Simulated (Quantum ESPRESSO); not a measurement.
Input of a Quantum ESPRESSO 7.5 run:

pw.in

```
&CONTROL
  calculation = 'scf'
  prefix = 'pwscf'
  outdir = './tmp'
  pseudo_dir = './pseudo'
  tprnfor = .true.
  tstress = .true.
  disk_io = 'low'
/
&SYSTEM
  ibrav = 0
  celldm(1) = 8
  nat = 1
  ntyp = 1
  ecutwfc = 56
  ecutrho = 448
  nbnd = 17
  occupations = 'smearing'
  smearing = 'fd'
  degauss = 0.00367493
  nspin = 2
  starting_magnetization(1) = 0.1875
/
&ELECTRONS
  conv_thr = 2d-10
  electron_maxstep = 120
  mixing_beta = 0.3
/
ATOMIC_SPECIES
Fe    55.8450 fe_pbesol_v1.5.uspp.F.UPF
CELL_PARAMETERS alat
  0.0000000000000   0.4586695275687   0.4641888203544
  0.3539550832468   0.0000000000000   0.4641888203544
  0.3539550832468   0.4586695275687   0.0000000000000
ATOMIC_POSITIONS crystal
Fe     0.0000000000    0.0000000000    0.0000000000
K_POINTS automatic
13 13 13 0 0 0
HUBBARD {ortho-atomic}
U Fe-3d 8.0
```

The input pp_density.in:

```
&INPUTPP
  prefix = 'pwscf'
  outdir = './tmp'
  filplot = 'density.dat'
  plot_num = 0
/
&PLOT
  nfile = 1
  filepp(1) = 'density.dat'
  iflag = 3
  output_format = 6
  fileout = 'density.cube'
/
```

The input pp_potential.in:

```
&INPUTPP
  prefix = 'pwscf'
  outdir = './tmp'
  filplot = 'potential.dat'
  plot_num = 11
/
&PLOT
  nfile = 1
  filepp(1) = 'potential.dat'
  iflag = 3
  output_format = 6
  fileout = 'potential.cube'
/
```

pp_spin.in

```
&INPUTPP
  prefix = 'pwscf'
  outdir = './tmp'
  filplot = 'spin.dat'
  plot_num = 6
/
&PLOT
  nfile = 1
  filepp(1) = 'spin.dat'
  iflag = 3
  output_format = 6
  fileout = 'spin.cube'
/
```

Potentials or basis: GBRV 1.5 PBEsol.

The run is started by

```bash
$ OMP_NUM_THREADS=1 mpirun -n 2 pw.x -nk 2 -in pw.in > pw.out
$ OMP_NUM_THREADS=1 mpirun -n 1 pp.x -in pp_density.in > pp_density.out
$ OMP_NUM_THREADS=1 mpirun -n 1 pp.x -in pp_potential.in > pp_potential.out
$ OMP_NUM_THREADS=1 mpirun -n 1 pp.x -in pp_spin.in > pp_spin.out
```

Task: Estimate the net moment.

Result: 3.01 μB per cell.

Task: Predict the pressure.

Result: 45.8 GPa.

Task: Estimate the band gap on the k mesh.

Result: None (metal or under the smearing width).

Task: Estimate the site moments.

Result: Fe +3.07 μB.

Stress tensor (GPa, compression positive):
```
47.98  0.00  0.00
 0.00 46.66  0.00
 0.00  0.00 42.81
```

Caveat: the pressure on the cell as given is tens of GPa; the U is typed as a test and isn't derived for this compound. The state reached can hang on the start; a lower one may exist.

The PBEsol+U single point behind this took 3.9 min on 2 MPI ranks of Intel Xeon Platinum 8259CL (Skylake/Cascade Lake). The host was shared with other jobs, which can slow a run.
